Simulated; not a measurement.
# Which way does SiO2 + ZrSe2 ⇌ SiSe2 + ZrO2 run?

Plane-wave DFT with scalar-relativistic PAW potentials, cutoff 420 eV, Γ-centred meshes chosen by cell and gap, Gaussian smearing with energies taken to zero width. Every cell was relaxed (cell and atoms) in a run of its own, within the symmetry of its start. Functional: PBE.

Total energies hold large constants for each element; a whole number of eV per atom of each element is taken off below, which cancels in a balanced reaction.

| compound | lowest structure computed | structures tried | V (Å³/atom) | gap on mesh (eV) | E (eV per formula unit, common shift removed) |
| --- | --- | --- | --- | --- | --- |
| SiO2 | I-42d | 14 | 15.52 | 5.74 | -8.1047 |
| ZrSe2 | P-3m1 | 7 | 28.60 | 0.41 | -4.0747 |
| SiSe2 | Ibam | 6 | 36.79 | 2.26 | -1.3455 |
| ZrO2 | P2_1/c | 12 | 12.02 | 3.65 | -10.0339 |

Task: Work out the reaction energy at 0 K.

Result: ΔE = E(SiSe2) + E(ZrO2) − E(SiO2) − E(ZrSe2) = 0.800 eV, or 77 kJ per mole of reaction (133 meV/atom). The left side is lower: Si takes O and Zr takes Se. Pauling's electronegativities (Zr 1.33, Si 1.9; O 3.44, Se 2.55) would pair Zr with O, the most ionic bond; the result goes the other way, so matching of sizes, lattice energies or covalent bonding outweigh it. All four are computed as solids; where they are solids at ordinary conditions entropy changes little. A lower structure that wasn't tried would shift the value, and mixed crystals may lie lower than either side. This functional puts SiO2 lowest in I-42d, which isn't its usual phase at room temperature.

Each cell of SiSe2, ZrSe2 holds layers, chains or molecules, and where no dispersion correction was added their binding is poorly described.

Run times: 4 timed runs behind this (PBE cell relaxation; inputs of 3 to 12 atoms) took 15 s to 9.5 min of wall time each, on 1 to 8 threads of Arm Neoverse V1 or Intel Xeon at 2.7 GHz. Launch command of the longest: `dft run input.yaml --threads 1 --pin off --max-ram 2560MiB --backend cpu --events-out ev --progress --plain --runs-dir out`. The hosts were shared, and the program was a development build.
